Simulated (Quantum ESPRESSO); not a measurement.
**BW: single point with PBEsol+U**

Crystal: BW.

```
W B
1.0
     1.58091   -4.24112    0.00000
     1.58091    4.24112    0.00000
     0.00000    0.00000    3.09513
W B
2 2
Direct
  0.14461 0.85539 0.25000
  0.85539 0.14461 0.75000
  0.43898 0.56102 0.25000
  0.56102 0.43898 0.75000
```

The cell comes from a database or a generator and needn't be the stable form of this composition.

```yaml
Program: Quantum ESPRESSO 7.5
Task: single point
Functional: PBEsol
Potentials_or_basis: GBRV 1.5 PBEsol
Cutoff: 762 eV
Density_cutoff: 6095 eV
k_mesh: 9 × 9 × 9
Occupations: fermi-dirac, width 0.05 eV
Spin: no spin polarisation
Hubbard_terms: W d U = 8 eV
Hubbard_projectors: atomic
Mixing_beta: 0.3
Most_SCF_iterations: 120
SCF_threshold: 8e-10 Ry
```

The pressure is -22.9 GPa. The largest force is 0.459 eV/Å and the band gap on the k mesh is none (metal or under the smearing width).

Forces on the atoms (eV/Å):
```
W    0.000 -0.080  0.000
W    0.000  0.080  0.000
B    0.000  0.459  0.000
B    0.000 -0.459  0.000
```

Stress tensor (GPa, compression positive):
```
-26.86   0.00   0.00
  0.00 -22.07   0.00
  0.00   0.00 -19.87
```

Levels at points of the mesh, in eV from the Fermi level:
```
           k point  band 13  band 14  band 15  band 16  band 17  band 18  band 19  band 20  band 21  band 22
(0.00, 0.00, 0.00)    -4.93    -4.56    -2.56    -1.82    -0.61    -0.52     0.83     1.64     2.38     4.54
```

Eigenvalues of the final occupation matrices:
| site | spin | trace | eigenvalues |
| --- | --- | --- | --- |
| W 1 5d | each | 3.54 | 0.62 0.65 0.74 0.76 0.78 |
| W 2 5d | each | 3.54 | 0.62 0.65 0.74 0.76 0.78 |

Wall time 95 s on 2 MPI ranks on Arm Neoverse V2, with other jobs on the host, peak memory 0.58 GiB a rank.

Caveat: U without spin polarisation on a metal has little footing; the U is typed as a test and isn't derived for this compound. Spin-orbit coupling is left out, which matters for the levels of W.
